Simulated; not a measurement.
From the elastic tensor of AlGa₃N₄ to moduli and sound speeds

Level of theory: DFT PBEsol, scalar-relativistic, plane waves, PAW. Settings: 420 eV plane-wave cutoff, Γ-centred 6×6×6 mesh, fixed occupations. No spin polarisation.

It takes space group P-43m (No. 215, cubic). Conventional cell: a = 4.468 Å, b = 4.468 Å, c = 4.468 Å, α = 90.00°, β = 90.00°, γ = 90.00°. Around Al (site symmetry -43m) lie 4 N at 1.90 Å. Around Ga (site symmetry -42m) lie 4 N at 1.95 Å. N (site symmetry 3m) is surrounded by 1 Al at 1.90 Å and 3 Ga at 1.95 Å.

Relaxed-ion constants (GPa, on the Cartesian axes of the calculation):
C11 = 274.5, C12 = 149.9, C13 = 149.9, C22 = 274.5, C23 = 149.9, C33 = 274.5, C44 = 156.6, C55 = 156.6, C66 = 156.6 GPa; the others vanish.

Density 5.441 g/cm³; 8 atoms in 89.17 Å³.

The values that follow are for a polycrystal of randomly turned grains, by Hill's mean where one number stands. In a crystal this anisotropic the Voigt and Reuss bounds lie far apart, so Hill's mean and the sound speeds and Debye temperature from it are rough.

With S = C⁻¹: B_V = (C11+C22+C33+2(C12+C13+C23))/9, G_V = (C11+C22+C33−C12−C13−C23+3(C44+C55+C66))/15, 1/B_R = S11+S22+S33+2(S12+S13+S23), 15/G_R = 4(S11+S22+S33−S12−S13−S23)+3(S44+S55+S66); Hill is their mean. Then v_l = √((B+4G/3)/ρ), v_t = √(G/ρ), v_m = [(2/v_t³+1/v_l³)/3]^(−1/3) and Θ = (ħ/k_B)·v_m·(6π²n/V)^(1/3) for n atoms in the volume V; E = 9BG/(3B+G), ν = (3B−2G)/(2(3B+G)) and A^U = 5G_V/G_R + B_V/B_R − 6.

| Property | Result |
| --- | --- |
| Bulk modulus, Voigt / Reuss / Hill | 191.4 / 191.4 / 191.4 GPa |
| Shear modulus, Voigt / Reuss / Hill | 118.9 / 97.5 / 108.2 GPa |
| Young's modulus | 273 GPa |
| Poisson ratio | 0.262 |
| Pugh ratio B/G | 1.77 |
| Universal anisotropy index | 1.09 |
| Longitudinal and transverse sound speeds | 7855 and 4460 m/s |
| Debye temperature from the mean sound speed | 661 K |

Whether AlGa3N4 exists in this form wasn't checked.

The crystal resists shear along the cube axes (C44 = 156.6 GPa) far more than the tetragonal shear governed by C11 − C12, so it is stiffest along the body diagonals and softest along the cube edges. This follows from the zincblende-type network: the strong, partly ionic sp³ bonds point along the diagonals, where a pull must stretch them, while a tetragonal distortion can be taken up mostly by bending the softer bond angles. Al and Ga fit into the same framework with similar bond lengths, so the ordering probably changes this pattern little.

The constants meet the Born criteria for a cubic crystal, which shows stability against small homogeneous strains but not against phonons at finite wavevector or decomposition. Since both AlN and GaN prefer wurtzite, this cubic arrangement is probably metastable at best. The Pugh ratio lies close to the customary brittle–ductile border and is no evidence of ductility, because directional bonds hinder dislocation glide and tetrahedral nitrides are typically brittle at room temperature.

Time and hardware: a run of the PBEsol elastic-constant calculation behind this (8 atoms in its input) took 7 min of wall time on 2 threads of Intel Xeon at 2.5 GHz (Skylake/Cascade Lake), with a peak memory of 0.61 GiB. Launch command: `dft run input.yaml --threads 2 --pin off --max-ram 7168MiB --backend cpu --events-out ev --progress --plain --runs-dir out`. The host was shared with other jobs. The program was a development build.
